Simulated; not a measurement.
Ta2Se:

```xyz
6
Lattice="3.3750 0.0000 0.0000 0.0000 3.3750 0.0000 0.0000 0.0000 9.8320" Properties=species:S:1:pos:R:3 pbc="T T T"
Ta    0.0000    1.6875    9.0690
Ta    1.6875    0.0000    0.7630
Ta    0.0000    1.6875    2.4059
Ta    1.6875    0.0000    7.4261
Se    0.0000    1.6875    6.2286
Se    1.6875    0.0000    3.6034
```

Base run:

| Quantity | Value |
| --- | --- |
| Program | unnamed code |
| Functional | r2SCAN |
| Potentials or basis | built-in PAW |
| Cutoff | 500 eV |
| Density cutoff | 2000 eV |
| k mesh | 8 × 8 × 3 |
| Occupations | fermi-dirac, width 0.05 eV |
| Spin | no spin polarisation |
| Hubbard terms | Ta d U = 4 eV |

Its results: band gap on the k mesh none (metal or under the smearing width); pressure 4.6 GPa; largest force 0.601 eV/Å.

Task: The run is repeated on the same cell with these changes: hubbard terms from Ta d U = 4 eV to Ta d U = 6 eV. What comes out?

Result: Band gap on the k mesh none (metal or under the smearing width); pressure 10.0 GPa; largest force 1.612 eV/Å.

Caveats: U without spin polarisation on a metal has little footing; the PAW data sets come from PBE, with cores solved anew for the run's functional, which leaves a small shift of forces and pressure; forces of over 1 eV/Å show positions far from the minimum, so gaps and moduli don't describe the material at rest (some runs).

Not every run made on this cell is shown here.

Time and hardware: of two timed runs behind this (r2SCAN+U band structure; inputs of 6 atoms), the shorter took 50 s of wall time and the longer 69 s, on 2 threads of Arm Neoverse V1. Launch command: `dft run input.yaml --threads 2 --pin off --max-ram 5632MiB --backend cpu --events-out ev --progress --plain --runs-dir out`. The hosts were shared, and the program was a development build.
